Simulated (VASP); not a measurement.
A run of VASP 6.6.1:

File INCAR:

```
  PREC = Normal
  ENCUT = 420
  EDIFF = 1E-5
  ISMEAR = 0
  SIGMA = 0.01
  LREAL = Auto
  LASPH = True
  NELM = 80
  ALGO = Fast
  ISIF = 2
  LWAVE = False
  LCHARG = False
  GGA = 91
  IVDW = 12
  VDW_S6 = 1.0
  VDW_S8 = 1.9598
  VDW_A1 = 0.6319
  VDW_A2 = 4.5718
  IBRION = 0
  NSW = 30
  POTIM = 0.5
  TEBEG = 500
  TEEND = 500
  ISYM = 0
  NELMIN = 4
  RANDOM_SEED = 824275 0 0
  MDALGO = 1
  ANDERSEN_PROB = 0.0
```

The input KPOINTS:

```
Automatic mesh
0
Gamma
  4 3 2
```

POSCAR

```
AlHO2
2.9635
    0.999690906023      0.018798380294     -0.016105618357
    0.031741521849      1.268454867555      0.005615319723
    0.434925257297      0.406666104269      2.198916146448
Al O H
2 4 2
Direct
    0.6996550000      0.2042560000      0.6370730000
    0.3703600000      0.7954460000      0.3266300000
    0.1035720000      0.1422360000      0.8180140000
    0.9309510000      0.8426270000      0.1899470000
    0.2732590000      0.2655490000      0.4398570000
    0.6174720000      0.7069830000      0.6221200000
    0.0298020000      0.0356110000      0.9721490000
    0.3380730000      0.6889480000      0.7333950000
```

Potentials or basis: VASP PAW PBE potentials, release 64 (Al, O, H).

Launch:

```console
$ cat potpaw_PBE.64/Al/POTCAR potpaw_PBE.64/O/POTCAR potpaw_PBE.64/H/POTCAR > POTCAR
$ mpirun -np 1 vasp_std > vasp.out
```

Hardware: 1 thread of Intel(R) Xeon(R) Platinum 8488C (Sapphire Rapids), on a shared host.

**Question.** How long does it take, and how much memory?

**Answer.** It took 88 s on 1 thread of Intel(R) Xeon(R) Platinum 8488C (Sapphire Rapids), on a shared host, peak memory 0.17 GiB. Counts: scf iterations 131, k points 14, ion steps 30.
